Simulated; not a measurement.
# BaScO2F (P4/mmm), clamped-ion strain scan

Method: DFT PBE, scalar-relativistic, plane waves, PAW. Cutoff 420 eV, Γ-centred 6×6×6 k-points, Gaussian smearing of 0.05 eV. No spin polarisation. Energies are free energies at this smearing, counted from the undisturbed cell; pressure is positive in compression.

Zero of the scan (relaxed at this level; it needn't be the usual structure):

```
Ba Sc O F
1.0
     4.19236    0.00000    0.00000
     0.00000    4.19236    0.00000
     0.00000    0.00000    4.19557
Ba Sc O F
1 1 2 1
Direct
  0.50000 0.50000 0.50000
  0.00000 0.00000 0.00000
  0.50000 0.00000 0.00000
  0.00000 0.50000 0.00000
  0.00000 0.00000 0.50000
```

The cell is strained by ε times the Voigt pattern (1, 1, 0, 0, 0, 0) (xx, yy, zz, yz, xz, xy; engineering shear) with fractional coordinates fixed.

| ε | ΔE (meV/atom) |
| --- | --- |
| -0.0400 | 51.6 |
| -0.0300 | 28.0 |
| -0.0200 | 12.0 |
| -0.0100 | 2.9 |
| 0.0000 | 0.0 |
| 0.0100 | 2.7 |
| 0.0200 | 10.6 |
| 0.0300 | 23.1 |
| 0.0350 | 30.9 |
| 0.0400 | 39.8 |

Q: Predict the pressure (GPa) at each point.

A:
| ε | pressure (GPa) |
| --- | --- |
| -0.0400 | 12.0 |
| -0.0300 | 8.5 |
| -0.0200 | 5.4 |
| -0.0100 | 2.5 |
| 0.0000 | 0.0 |
| 0.0100 | -2.3 |
| 0.0200 | -4.3 |
| 0.0300 | -6.1 |
| 0.0350 | -6.9 |
| 0.0400 | -7.7 |

Cost: 10 runs of about 0.41 core-minutes in all, on Intel Xeon 6975P-C (Granite Rapids) (shared hosts).